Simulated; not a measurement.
# YSn3: energy against volume and a worked fit

```cif
data_structure
_symmetry_space_group_name_H-M 'Pm-3m'
_symmetry_Int_Tables_number 221
_cell_length_a 4.7003
_cell_length_b 4.7003
_cell_length_c 4.7003
_cell_angle_alpha 90.000
_cell_angle_beta 90.000
_cell_angle_gamma 90.000
_cell_volume 103.84
loop_
_atom_site_label
_atom_site_type_symbol
_atom_site_symmetry_multiplicity
_atom_site_Wyckoff_symbol
_atom_site_fract_x
_atom_site_fract_y
_atom_site_fract_z
_atom_site_occupancy
Sn1 Sn 3 c 0.00000 0.50000 0.50000 1
Y1 Y 1 a 0.00000 0.00000 0.00000 1
```

The cell is a database's computed one, not the measured one.

The cell was scaled at fixed shape and fractions and run with an electronic-structure code, all-electron LAPW, scalar-relativistic; PBEsol, k mesh 6 × 6 × 6 on the cell of 4 atoms, fermi-dirac occupations of 0.05 eV, no spin polarisation, no spin-orbit coupling. Energies are those that the program minimises, any entropy of the smearing included. For a metal such a mesh isn't converged to the digits shown.

```csv
V (Å³/atom),energy over the lowest row (meV/atom)
24.4035,4.11
24.9228,0.00
25.4420,?
25.9612,4.83
26.4804,12.81
26.9997,24.03
27.5189,38.15
```

Problem. Fit the third-order Birch-Murnaghan form, give V0, B0 and B′, and predict the energy left open.

Solution. With y = (V0/V)^(2/3), E = E0 + (9 V0 B0/16) [(y - 1)³ B′ + (y - 1)² (6 - 4y)]. Least squares through the rows shown give V0 = 25.1321 Å³/atom, E0 = -0.34 meV, B0 = 64.00 GPa (1 eV/Å³ = 160.218 GPa) and B′ = 4.37, with a largest miss of 0.02 meV. At V = 25.4420 the form with these constants gives 0.41 meV; the run gave 0.41 meV an atom.

Cost: the PBEsol equation of state behind this (4 atoms in its input) took 57 s (wall time) on 2 threads of Arm Neoverse V2. The host was shared with other jobs. The program was a development build.
